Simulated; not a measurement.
# YbS: levels along high-symmetry lines

```xyz
2
Lattice="0.0000 2.8319 2.8319 2.8319 0.0000 2.8319 2.8319 2.8319 0.0000" Properties=species:S:1:pos:R:3 pbc="T T T"
Yb    2.8319    2.8319    2.8319
S     0.0000    0.0000    0.0000
```

Atoms are numbered in the order listed.

The cell is the one relaxed in the Materials Project (mp-1820), not relaxed further here; entries there can be hypothetical.

Where the f shell is localised, expect the real compound to differ from this run without U.

No spin–orbit coupling, which matters for the heavy atoms here.

Computed with DFT, r2SCAN, all-electron LAPW, scalar-relativistic.

Settings: a Γ-centred 9×9×9 k mesh, Fermi–Dirac smearing of 0.02 eV, basis error target 0.25 meV/atom, no spin polarisation.

Points in fractions of the reciprocal vectors of this cell: Γ (0, 0, 0), X (0.5, 0, 0.5), U (0.625, 0.25, 0.625), K (0.375, 0.375, 0.75), L (0.5, 0.5, 0.5), W (0.5, 0.25, 0.75). The path joins them by straight lines in the order Γ–X–U–K–Γ–L–W–X; legs that retrace an earlier one aren't tabulated. Energies are in eV from the Fermi level.

(1) Is there a gap?

(2) List the levels between -5 and 1.5 eV at the symmetry points.

Results:

(1) None at this level of theory (metallic, semimetallic, or a small gap that the functional closes).

(2) 
Γ: -3.20 (×3), -0.31, -0.21 (×3), 0.03 (×3), 1.50
X: -3.83 (×2), -0.50, -0.28, -0.26, -0.25 (×2), -0.21, -0.09 (×2)
U: -4.94, -4.14, -0.34, -0.28, -0.27, -0.25, -0.25, -0.21, -0.17, 1.23
K: -4.94, -4.14, -0.34, -0.28, -0.27, -0.25, -0.25, -0.21, -0.17, 1.23
L: -4.40 (×2), -0.34, -0.31 (×2), -0.24 (×2), -0.21 (×2)
W: -4.85, -4.72 (×2), -0.31 (×2), -0.26 (×2), -0.23, -0.21, -0.20

Cost: the run behind this (2 atoms in its input) needed 19 s of wall time on one thread (processor not recorded). Command: `dft run input.yaml --threads 1 --pin off --max-ram 3072MiB --backend cpu --events-out ev --progress --plain --runs-dir out`. The program was a development build.
